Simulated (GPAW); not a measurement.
Runs of GPAW 26.7.0 on Sb. Symmetry: Im-3m, No. 229, cubic system. Conventional cell: a = 3.743 Å, b = 3.743 Å, c = 3.743 Å, α = 90.00°, β = 90.00°, γ = 90.00°. Sb (site symmetry m-3m) is surrounded by 8 Sb at 3.24 Å. This isn't the form of Sb at room conditions, which is rhombohedral.

```tsv
task	level	potentials or basis	cell	smearing	optimizer	fmax	max steps	convergence	gap on the mesh (eV)	pressure (GPa)	V0 of scaled cells (Å³/atom)	relaxed volume (Å³/atom)	B0 (GPa)
single point	PBEsol	PAW data sets generated in the run's folder for this functional, pw	as given	fermi-dirac 0.05 eV	-	-	-	-	none	-0.4	-	-	-
equation of state	PBEsol	PAW data sets generated in the run's folder for this functional, pw	as given	fermi-dirac 0.05 eV	-	-	-	-	-	-	26.08	-	67
relaxation of cell and atoms	PBEsol+D4	PAW data sets generated in the run's folder for this functional, pw	relaxed	fermi-dirac 0.05 eV	BFGS	0.02 eV/Å	60	density=1e-05 forces=0.0001	none	0.1	-	25.28	-
relaxation of cell and atoms	PBEsol+D3(BJ)	PAW data sets generated in the run's folder for this functional, pw	relaxed	fermi-dirac 0.05 eV	BFGS	0.02 eV/Å	60	density=1e-05 forces=0.0001	none	0.1	-	24.75	-
relaxation of cell and atoms	PBEsol	PAW data sets generated in the run's folder for this functional, pw	relaxed	fermi-dirac 0.05 eV	BFGS	0.02 eV/Å	60	density=1e-05 forces=0.0001	none	0.0	-	(b)	-
single point	LDA	the program's PAW data sets (release 1.2.1) made for this functional, pw	as given	gaussian 0.1 eV	-	-	-	-	none	(c)	-	-	-
relaxation of cell and atoms	PBEsol+D3(BJ)+ATM	PAW data sets generated in the run's folder for this functional, pw	relaxed	fermi-dirac 0.05 eV	BFGS	0.02 eV/Å	60	density=1e-05 forces=0.0001	none	0.1	-	24.90	-
relaxation of cell and atoms	PBEsol+D3	PAW data sets generated in the run's folder for this functional, pw	relaxed	fermi-dirac 0.05 eV	BFGS	0.02 eV/Å	60	density=1e-05 forces=0.0001	none	0.0	-	25.52	-
equation of state	LDA	the program's PAW data sets (release 1.2.1) made for this functional, pw	as given	fermi-dirac 0.05 eV	-	-	-	-	-	-	(a)	-	70
single point	PBEsol	PAW data sets generated in the run's folder for this functional, pw	as given	gaussian 0.02 eV	-	-	-	-	none	-0.4	-	-	-
```

Alike in all rows: no spin polarisation; k mesh 10 × 10 × 10; cutoff (eV) 600.

Estimate the missing entries.

(a) 25.61; (b) 26.07; (c) -1.6.

Caveats: the real-space grid changes only in steps as the cell moves (some runs); pairwise dispersion overbinds metals, which lowers pressure and volume (some runs).

A k mesh can miss the band edges, and the runs leave out spin-orbit coupling on Sb.

A gap of «none» marks a metal or a gap under the smearing width.

Not every run made on this cell is shown here.

Run times: 10 timed runs behind this took 7.2 to 45 s of wall time each (median 31 s), on one thread of various Arm Neoverse and Intel Xeon processors. Of these: LDA single point, 7.2 s; PBEsol single point (2 runs), 9 s each; PBEsol+D3 cell relaxation, 30 s; PBEsol+D4 cell relaxation, 32 s; LDA equation of state, 43 s; PBEsol equation of state, 45 s. This isn't a like-for-like benchmark. The hosts were shared, so the times are rough.
